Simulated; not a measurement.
Computed with DFT PBE, scalar-relativistic, plane waves, PAW. All cells share a 420 eV cutoff and Γ-centred k meshes spaced at most about 0.3 Å⁻¹ (about 0.25 or finer for metals, 2π included). Spin is collinear in cells that carry moments; the others ran without spin or lost their moments.

All energies are static (0 K, no zero-point motion).

Compare these two cells of AlCr₂C, each relaxed at this level.

1. (opposed, unequal moments (Cr +0.8, Cr -2.2 μB) on the magnetic atoms; signs in the order of the file 0 + − 0)

```yaml
crystal:
  lattice:
    - [3.86964, 0.00000, 0.00000]
    - [-1.93482, 3.35120, 0.00000]
    - [0.00000, 0.00000, 3.90884]
  atoms:
    - { symbol: Al, position: [0.00000, 0.00000, 0.50000] }
    - { symbol: Cr, position: [0.66667, 0.33333, 0.00000] }
    - { symbol: Cr, position: [0.33333, 0.66667, 0.00000] }
    - { symbol: C, position: [0.66667, 0.33333, 0.50000] }
```

2. (no moments)

```yaml
crystal:
  lattice:
    - [3.81593, 0.00000, 0.00000]
    - [0.00000, 3.81593, 0.00000]
    - [0.00000, 0.00000, 3.53942]
  atoms:
    - { symbol: Al, position: [0.50000, 0.50000, 0.00000] }
    - { symbol: Cr, position: [0.50000, 0.00000, 0.50000] }
    - { symbol: Cr, position: [0.00000, 0.50000, 0.50000] }
    - { symbol: C, position: [0.00000, 0.00000, 0.50000] }
```

Question: Which form is favoured at zero pressure, and by what margin per atom?

Answer: Cell 2 is lower, by 0.32 eV/atom. Cell 1 has space group P-6m2 (No. 187), 12.7 Å³/atom and no gap on its mesh; cell 2 has space group P4/mmm (No. 123), 12.9 Å³/atom and no gap. Counting Al or Cr atoms around C (for each partner element, those within 1.25 times its shortest distance or 1.15 times the sum of covalent radii, where it is the nearest in units of that sum or under 1.3; a plus sign parts groups by distance over the sum of covalent radii), cell 1 has C 2+3 and cell 2 has C 4. Their magnetic states differ too. Even the lower one lies +0.43 eV/atom against the reference forms of the elements (uncorrected), so neither is stable at this level. Both come from invented guesses. The lowest form computed isn't among them: it has the MAX phase (211) type, space group P6_3/mmc (No. 194), 11.1 Å³/atom, is reached from a Materials Project cell and lies 0.61 eV/atom below the best shown.

Another magnetic order may lie lower. Cells relaxed within their symmetry can be saddle points. Some structure types and database cells were kept out of the candidates from the start, so a known form may be missing.
